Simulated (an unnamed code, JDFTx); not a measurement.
This is a calculation of MgSe for JDFTx 1.7.0 (patched build). 

MgSe.in

```
lattice \
    0.0000000000     5.1504485527     5.1504485527 \
    5.1504485527     0.0000000000     5.1504485527 \
    5.1504485527     5.1504485527     0.0000000000
coords-type Cartesian
ion Se     5.1504485527     5.1504485527     5.1504485527 1
ion Mg     0.0000000000     0.0000000000     0.0000000000 1

ion-species pseudo/Se.upf
ion-species pseudo/Mg.upf
elec-cutoff 43 344
elec-ex-corr gga-PBEsol
kpoint-folding 8 8 8
elec-smearing Gauss 0.00036749322
elec-n-bands 19
electronic-SCF nIterations 100 energyDiffThreshold 1e-09
electronic-minimize nIterations 30 energyDiffThreshold 1e-7
converge-empty-states yes
forces-output-coords Cartesian

dump-name run.$VAR
dump End Ecomponents EigStats BandEigs Kpoints Forces Stress ElecDensity Dtot KEdensity
```

Potentials or basis: PseudoDojo-SR-PBEsol-0.4.1-standard with smoothed tails.

Run with:

```console
$ jdftx -c 1 -i MgSe.in -o MgSe.out
```

Problem. What does the same run look like in the unnamed code? Potentials or basis there: all-electron LAPW, scalar-relativistic.

Solution. As run (cutoffs and basis follow the program's own potentials, and thresholds, step limits or extra output files can differ):

Contents of input.yaml:

```yaml
crystal:
  lattice:
    - [0.0, 2.7255, 2.7255]
    - [2.7255, 0.0, 2.7255]
    - [2.7255, 2.7255, 0.0]
  atoms:
    - { symbol: Se, position: [0.5, 0.5, 0.5] }
    - { symbol: Mg, position: [0.0, 0.0, 0.0] }
kpoints:
  mp_grid: { grid: [8, 8, 8] }
scf:
  occupations: { method: gaussian, width: 0.02 }
hamiltonian:
  xc: pbesol
  pseudopotentials: { kind: all_electron, lapw: { basis_error: 0.001 } }
output:
  forces: true
  stress: true
  eigenvalues: true
```

Potentials or basis: all-electron LAPW, scalar-relativistic.

Run with:

```console
$ dft run input.yaml --threads 1 --pin off --max-ram 3072MiB --backend cpu --events-out ev --progress --plain --runs-dir out
```

Both were run:

|  | JDFTx | unnamed code |
| --- | --- | --- |
| Pressure | 0.0 GPa | -0.1 GPa |

Where the unnamed code's input types no cutoff or centring, it takes its own default and a Γ-centred mesh.

Pressure is positive in compression.

Wall-clock with 2 atoms in the input: PBEsol single point in the unnamed code, 3.7 s, on one thread of Arm Neoverse V2. Time covers all that its run computed. The hosts were shared, so times are rough. The unnamed code was a development build.
